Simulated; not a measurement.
# Cd7Se8: nudged elastic band, vacancy jump

These are results of an electronic-structure code, DFT PBE, scalar-relativistic, plane waves, PAW, not measurements. Cutoff 420 eV, Γ-centred 4×4×4 k-points, Gaussian smearing of 0.05 eV. No spin polarisation.

5 inner image(s), climbing off, force tolerance 0.05 eV/Å, at most 60 iterations, fixed cell. The cell carries a charge of -2 e on a uniform background, with no finite-size correction, so the barrier is rough in so small a cell.

Time: 16 min on 4 threads of Arm Neoverse V1 (shared host), peak memory 7.8 GiB.

Command:
```bash
dft run input.yaml --threads 4 --pin off --max-ram 9216MiB --backend cpu --events-out ev --progress --plain --runs-dir out
```

Input:
```yaml
crystal:
  lattice:
    - [2.1918967987, -3.7964766202, 7.1529442853]
    - [2.1918967987, -3.7964766202, -7.1529442853]
    - [4.3837935972, 7.5929532404, 0.0]
  atoms:
    - { symbol: Cd, position: [0.6511082639, 0.6629190614, 0.3140273253] }
    - { symbol: Cd, position: [0.175508804, 0.1937596537, 0.8420744564] }
    - { symbol: Cd, position: [0.6483148027, 0.6665656524, 0.8420744564] }
    - { symbol: Cd, position: [0.5837523281, 0.0681027111, 0.172545641] }
    - { symbol: Cd, position: [0.1044429299, 0.5887933128, 0.172545641] }
    - { symbol: Cd, position: [0.5792984021, 0.0745987871, 0.6538971892] }
    - { symbol: Cd, position: [0.0859720532, 0.5826548364, 0.6686268896] }
    - { symbol: Se, position: [0.8523806066, 0.4776518817, 0.3300324883] }
    - { symbol: Se, position: [0.3472367787, 0.9847300902, 0.3319668689] }
    - { symbol: Se, position: [0.8506296973, 0.4790475881, 0.8355080331] }
    - { symbol: Se, position: [0.356460445, 0.9848783358, 0.8355080331] }
    - { symbol: Se, position: [0.7960291731, 0.9105785149, 0.1764783254] }
    - { symbol: Se, position: [0.2658998105, 0.3804491523, 0.1764783254] }
    - { symbol: Se, position: [0.7744468802, 0.8915220694, 0.6659689496] }
    - { symbol: Se, position: [0.2620435743, 0.3868904695, 0.6489340438] }
total_charge: -2
basis:
  ecutwfc: 420
kpoints:
  mp_grid: { grid: [4, 4, 4] }
hamiltonian:
  xc: pbe
scf:
  occupations: { method: gaussian, width: 0.05 }
output:
  forces: true
neb:
  images: 5
  f_tol: 0.05
  max_iterations: 60
  order_check: false
  final_atoms:
    - { symbol: Cd, position: [0.6818978356, 0.6662480153, 0.3274547542] }
    - { symbol: Cd, position: [0.1673441008, 0.164029009, 0.8313731098] }
    - { symbol: Cd, position: [0.6754023063, 0.6707000075, 0.8461023137] }
    - { symbol: Cd, position: [0.1612067388, 0.1455569186, 0.3274547542] }
    - { symbol: Cd, position: [0.087081204, 0.5988922731, 0.1859734771] }
    - { symbol: Cd, position: [0.5562390794, 0.0744907758, 0.6579252285] }
    - { symbol: Cd, position: [0.0834344527, 0.6016861491, 0.6579252285] }
    - { symbol: Se, position: [0.8394214177, 0.4539703771, 0.3235215083] }
    - { symbol: Se, position: [0.3695511312, 0.9841000905, 0.3235215083] }
    - { symbol: Se, position: [0.8584787475, 0.4755521364, 0.834030884] }
    - { symbol: Se, position: [0.3631087939, 0.9879575365, 0.8510663304] }
    - { symbol: Se, position: [0.7652697646, 0.9027622243, 0.1680319889] }
    - { symbol: Se, position: [0.272348331, 0.3976196804, 0.1699680114] }
    - { symbol: Se, position: [0.7651211402, 0.8935392788, 0.6644921181] }
    - { symbol: Se, position: [0.2709528393, 0.3993709779, 0.6644921181] }
  climbing: false
```

Output (its end):
```
...
End of that report.
this run last wrote the band of iteration 1 to <dir>
Error: SIGTERM received: cancelled by the caller after 2 completed SCF iterations
```

The run was cut off at its time limit.

Last band, not converged:

| image | s (Å) | ΔE (eV) |
| --- | --- | --- |
| 0 | 0.000 | 0.000 |
| 1 | 0.711 | 2.485 |
| 2 | 1.421 | 18.509 |
| 3 | 2.132 | 42.432 |
| 4 | 2.843 | 18.628 |
| 5 | 3.553 | 2.512 |
| 6 | 4.264 | 0.000 |

Highest image over the start 42.432 eV, over the end 42.432 eV. The order of the saddle wasn't checked, and a path that keeps a symmetry can read too high. Without a climbing image the barrier can read too low.

By iteration:

| iteration | largest band force component (eV/Å) | highest image (eV) |
| --- | --- | --- |
| 1 | 151.592 | 42.432 |

Images of the last band (Å, true forces in eV/Å):

```xyz
15
Lattice="2.192 -3.796 7.153 2.192 -3.796 -7.153 4.384 7.593 0.000" Properties=species:S:1:pos:R:3:forces:R:3 pbc="T T T" image=0 dE_eV=0.0000
Cd    4.257   -2.604   -0.084   -0.001   -0.001    0.002
Cd    4.501    4.992   -0.131    0.001    0.000   -0.002
Cd    6.574    1.402   -0.131    0.001    0.001   -0.002
Cd    2.185   -1.165    3.688    0.000   -0.001    0.002
Cd    2.276   -1.322   -3.465   -0.001    0.001    0.002
Cd    4.300    2.483    3.610    0.001    0.001    0.004
Cd    4.397    2.538   -3.553   -0.001   -0.001   -0.006
Se    4.362   -2.544    2.680    0.002    0.001   -0.001
Se    4.375   -2.536   -4.560   -0.003   -0.002   -0.002
Se    6.577    1.296    2.658   -0.001    0.001    0.002
Se    6.603    1.252   -4.495    0.001   -0.001    0.002
Se    4.514   -5.139   -0.819   -0.003    0.000   -0.003
Se    2.190   -1.114   -0.819   -0.001   -0.002   -0.003
Se    6.571   -1.268   -0.837    0.002    0.001   -0.001
Se    4.267    2.464   -0.893    0.002    0.001    0.006
15
Lattice="2.192 -3.796 7.153 2.192 -3.796 -7.153 4.384 7.593 0.000" Properties=species:S:1:pos:R:3:forces:R:3 pbc="T T T" image=1 dE_eV=2.4853
Cd    4.279   -2.609   -0.052   -0.010   -0.343   -0.172
Cd    4.479    5.002   -0.105    0.012   -0.116   -0.155
Cd    6.588    1.387   -0.103    0.197    0.233   -0.210
Cd    2.172   -0.750    3.092    0.021  -10.620    3.122
Cd    2.283   -1.300   -3.497   -0.403    0.110    0.246
Cd    4.294    2.502    3.583    0.413    0.070    0.276
Cd    4.395    2.514   -3.578   -0.033    0.102    0.212
Se    4.344   -2.529    2.693   -0.093    0.136   -0.030
Se    4.377   -2.561   -4.533    0.057   10.141   -2.695
Se    6.578    1.291    2.671   -0.038   -0.020    0.035
Se    6.618    1.265   -4.491    0.077    0.077   -0.121
Se    4.494   -5.125   -0.847   -0.137    0.179   -0.347
Se    2.194   -1.137   -0.832    0.026    0.059   -0.037
Se    6.567   -1.265   -0.851   -0.044   -0.002   -0.098
Se    4.286    2.470   -0.897   -0.045   -0.007   -0.027
15
Lattice="2.192 -3.796 7.153 2.192 -3.796 -7.153 4.384 7.593 0.000" Properties=species:S:1:pos:R:3:forces:R:3 pbc="T T T" image=2 dE_eV=18.5087
Cd    4.301   -2.613   -0.019    0.035   -0.587   -0.219
Cd    4.458    5.013   -0.079   -0.033   -0.273   -0.204
Cd    6.602    1.373   -0.076    0.294    0.398   -0.335
Cd    2.159   -0.336    2.496   -1.185  -71.258   -6.449
Cd    2.290   -1.279   -3.530   -0.717    0.346    0.283
Cd    4.289    2.522    3.555    0.738    0.261    0.435
Cd    4.393    2.490   -3.604   -0.048    0.110    0.322
Se    4.326   -2.514    2.706   -0.164    0.283   -0.114
Se    4.378   -2.585   -4.505    1.217   70.251    6.525
Se    6.578    1.287    2.685   -0.058   -0.029    0.077
Se    6.633    1.279   -4.487    0.215    0.268   -0.273
Se    4.474   -5.112   -0.874   -0.197    0.143    0.134
Se    2.198   -1.160   -0.845    0.047    0.101    0.052
Se    6.564   -1.263   -0.864   -0.088   -0.007   -0.197
Se    4.306    2.476   -0.902   -0.055   -0.005   -0.037
15
Lattice="2.192 -3.796 7.153 2.192 -3.796 -7.153 4.384 7.593 0.000" Properties=species:S:1:pos:R:3:forces:R:3 pbc="T T T" image=3 dE_eV=42.4316
Cd    4.324   -2.618    0.014    0.128   -0.700   -0.112
Cd    4.436    5.023   -0.053   -0.138   -0.436   -0.088
Cd    6.617    1.358   -0.048    0.262    0.475   -0.412
Cd    2.147    0.079    1.900   -5.668 -151.757 -106.384
Cd    2.297   -1.257   -3.563   -0.862    0.705    0.067
Cd    4.283    2.542    3.528    0.883    0.588    0.486
Cd    4.391    2.466   -3.630   -0.021   -0.041    0.306
Se    4.308   -2.499    2.719    0.052    0.000   -0.001
Se    4.380   -2.609   -4.478    5.644  150.933  105.652
Se    6.579    1.282    2.698   -0.017   -0.022    0.144
Se    6.648    1.292   -4.482    0.017    0.012   -0.215
Se    4.454   -5.098   -0.901   -0.175    0.097    0.268
Se    2.202   -1.183   -0.858    0.027    0.149    0.521
Se    6.560   -1.260   -0.878   -0.099   -0.019   -0.223
Se    4.325    2.482   -0.906   -0.031    0.019   -0.008
15
Lattice="2.192 -3.796 7.153 2.192 -3.796 -7.153 4.384 7.593 0.000" Properties=species:S:1:pos:R:3:forces:R:3 pbc="T T T" image=4 dE_eV=18.6284
Cd    4.346   -2.623    0.046    0.192   -0.646    0.018
Cd    4.414    5.034   -0.028   -0.209   -0.468    0.040
Cd    6.631    1.343   -0.021    0.183    0.440   -0.384
Cd    2.134    0.493    1.304   -2.668  -31.009  -65.706
Cd    2.305   -1.235   -3.595   -0.677    0.677   -0.161
Cd    4.278    2.562    3.501    0.691    0.530    0.339
Cd    4.390    2.443   -3.656   -0.002   -0.092    0.246
Se    4.290   -2.484    2.732    0.073   -0.103    0.048
Se    4.382   -2.634   -4.451    2.561   30.590   64.733
Se    6.579    1.277    2.712    0.020   -0.020    0.170
Se    6.662    1.306   -4.478   -0.032   -0.105   -0.123
Se    4.433   -5.084   -0.929   -0.043   -0.047    0.350
Se    2.206   -1.207   -0.870    0.023    0.275    0.562
Se    6.556   -1.257   -0.892   -0.086   -0.017   -0.190
Se    4.344    2.488   -0.910   -0.025   -0.004    0.058
15
Lattice="2.192 -3.796 7.153 2.192 -3.796 -7.153 4.384 7.593 0.000" Properties=species:S:1:pos:R:3:forces:R:3 pbc="T T T" image=5 dE_eV=2.5124
Cd    4.368   -2.627    0.079    0.125   -0.348    0.077
Cd    4.393    5.044   -0.002   -0.138   -0.276    0.059
Cd    6.645    1.329    0.006    0.070    0.260   -0.212
Cd    2.121    0.907    0.708   -0.580   -0.560  -11.191
Cd    2.312   -1.214   -3.628   -0.346    0.372   -0.109
Cd    4.272    2.581    3.473    0.358    0.285    0.133
Cd    4.388    2.419   -3.681   -0.014   -0.066    0.114
Se    4.271   -2.469    2.744    0.034   -0.055    0.010
Se    4.384   -2.658   -4.423    0.361    0.937   10.661
Se    6.580    1.273    2.726    0.007   -0.019    0.097
Se    6.677    1.319   -4.474   -0.015   -0.057   -0.060
Se    4.413   -5.071   -0.956    0.290   -0.293    0.404
Se    2.210   -1.230   -0.883    0.043   -0.038   -0.041
Se    6.552   -1.254   -0.905   -0.052   -0.011   -0.121
Se    4.363    2.494   -0.914   -0.142   -0.131    0.178
15
Lattice="2.192 -3.796 7.153 2.192 -3.796 -7.153 4.384 7.593 0.000" Properties=species:S:1:pos:R:3:forces:R:3 pbc="T T T" image=6 dE_eV=0.0000
Cd    4.390   -2.632    0.112    0.000    0.001    0.002
Cd    4.371    5.055    0.024    0.001    0.001   -0.006
Cd    6.660    1.314    0.034   -0.001   -0.001    0.004
Cd    2.108    1.322    0.112    0.001   -0.001    0.002
Cd    2.319   -1.192   -3.661    0.001    0.001    0.002
Cd    4.267    2.601    3.446   -0.001    0.000   -0.002
Cd    4.386    2.395   -3.707   -0.001   -0.001   -0.002
Se    4.253   -2.454    2.757    0.003    0.000   -0.003
Se    4.385   -2.683   -4.396    0.001    0.002   -0.003
Se    6.580    1.268    2.739   -0.002   -0.001   -0.001
Se    6.692    1.333   -4.470   -0.002   -0.001    0.006
Se    4.393   -5.057   -0.983    0.003    0.002   -0.002
Se    2.214   -1.253   -0.896   -0.002   -0.001   -0.001
Se    6.549   -1.252   -0.919   -0.001    0.001    0.002
Se    4.382    2.501   -0.919    0.001   -0.001    0.002
```